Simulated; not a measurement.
Write the native input for the program that does the following.

```
Task                  : relaxation of cell and atoms
Functional            : PBE
Potentials or basis   : built-in PAW
Cutoff                : 420 eV (not typed: the program's choice for these potentials)
k mesh                : 6 × 6 × 6
Occupations           : fermi-dirac, width 0.05 eV
Spin                  : no spin polarisation
Target pressure       : 2 GPa
Target pressure (GPa) : 2
```

The system is CsCaH3.

```
CELL_PARAMETERS angstrom
4.62119 0.00000 0.00000
0.00000 4.62119 0.00000
0.00000 0.00000 4.62119
ATOMIC_POSITIONS crystal
Cs 0.00000 0.00000 0.00000
Ca 0.50000 0.50000 0.50000
H 0.50000 0.50000 0.00000
H 0.00000 0.50000 0.50000
H 0.50000 0.00000 0.50000
```

The cell comes from a database or a generator and needn't be the stable form of this composition.

One way to write it, as run:

input.yaml

```yaml
crystal:
  lattice:
    - [4.621186, 0.0, 0.0]
    - [0.0, 4.621186, 0.0]
    - [0.0, 0.0, 4.621186]
  atoms:
    - { symbol: Cs, position: [0.0, 0.0, 0.0] }
    - { symbol: Ca, position: [0.5, 0.5, 0.5] }
    - { symbol: H, position: [0.5, 0.5, 0.0] }
    - { symbol: H, position: [0.0, 0.5, 0.5] }
    - { symbol: H, position: [0.5, 0.0, 0.5] }
hamiltonian:
  xc: pbe
  pseudopotentials: { kind: paw }
kpoints:
  mp_grid: { grid: [6, 6, 6] }
scf:
  occupations: { method: fermi_dirac, width: 0.05 }
output:
  forces: true
  stress: true
  eigenvalues: true
  write_density: true
  write_potential: true
  elf: true
  volumetric_format: npy
relax:
  f_tol: 0.01
  max_steps: 40
  cell: { stress_tol: 0.05, p_target: 2.0 }
```

Potentials or basis: built-in PAW.

Launch:

```sh
$ dft run input.yaml --threads 2 --pin off --max-ram 5632MiB --backend cpu --events-out ev --progress --plain --runs-dir out
```

Results of the run:

```yaml
Relaxed_volume: 18.36 Å³/atom
Relaxed_cell: a = 4.511 Å, b = 4.511 Å, c = 4.511 Å, α = 90.00°, β = 90.00°, γ = 90.00°
Space_group_after_relaxing_to_0.05_Å: Pm-3m (No. 221)
Energy_change_on_relaxing_the_enthalpy_is_what_falls: +8.2 meV/atom
Ionic_steps: 4
Pressure_after_relaxing: 2.0 GPa
Band_gap_on_the_k_mesh: 3.07 eV, direct
```

Caveat: the plane-wave basis is chosen anew once the cell has moved, so the energies of steps on either side of that aren't comparable; spin-orbit coupling is left out, which moves the levels of the heavy elements.

Run time: 1.6 s on 2 threads of AMD EPYC 9R45 96-Core Processor (Zen 5), with other jobs on the host, peak memory 0.44 GiB.
